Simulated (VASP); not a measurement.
CdSnAs2:

```
Cd Sn As
1.0
    -3.07305    3.07305    6.02116
     3.07305   -3.07305    6.02116
     3.07305    3.07305   -6.02116
Cd Sn As
2 2 4
Cartesian
  0.0000 0.0000 0.0000
  0.0000 3.0730 3.0106
  3.0730 0.0000 3.0106
  0.0000 0.0000 6.0212
  1.5365 1.5080 4.5159
  4.5810 1.5365 1.5053
  1.5365 1.5650 -1.5053
  -1.5080 1.5365 7.5265
```

The cell is a database's computed one.

- Program: VASP 6.6.1
- Task: relaxation of cell and atoms
- Functional: RPBE
- Potentials or basis: VASP PAW PBE potentials, release 64 (Cd, Sn_d, As)
- Cutoff: 600 eV
- k mesh: 8 × 8 × 8
- Occupations: gaussian, width 0.03 eV
- Spin: no spin polarisation

At the start: pressure 3.6 GPa; volume 28.43 Å³/atom.

**Question.** How do energy, volume and symmetry change on relaxing?

**Answer.** Over 8 steps the energy falls by 21.9 meV/atom and the volume is 30.52 Å³/atom (+7.4 %); space group I-42d (No. 122, to 0.05 Å).

Step by step:
```tsv
step	energy change (eV)	largest force (eV/Å)	pressure (GPa)	volume (Å³)
1	0.0000	0.0770	3.59	227.45
2	-0.1615	0.0710	-0.81	249.06
3	-0.1746	0.0415	0.02	244.04
4	-0.1746	0.0436	-0.04	244.38
5	-0.1749	0.0270	0.02	244.10
6	-0.1750	0.0178	0.05	243.94
7	-0.1750	0.0134	0.06	243.87
8	-0.1751	0.0027	0.01	244.19
```

Final structure:
```
Cd Sn As
1.0
    -3.14600    3.14600    6.16809
     3.14600   -3.14600    6.16809
     3.14600    3.14600   -6.16809
Cd Sn As
2 2 4
Direct
  0.00000 0.00000 0.00000
  0.75000 0.25000 0.50000
  0.25000 0.75000 0.50000
  0.50000 0.50000 0.00000
  0.61999 0.62500 0.49499
  0.37500 0.86999 0.99499
  0.13001 0.12500 0.50501
  0.87500 0.38001 0.00501
```

Caveat: the PAW data sets were made with another functional, which shifts forces and pressure a little.

Run time: the RPBE cell relaxation behind this (8 atoms in its input) took 27 min (wall time) on 2 MPI ranks of AMD EPYC 9R14 (Zen 4). Command: `mpirun -np 2 vasp_std > vasp.out`. The host was shared, so the time is rough.
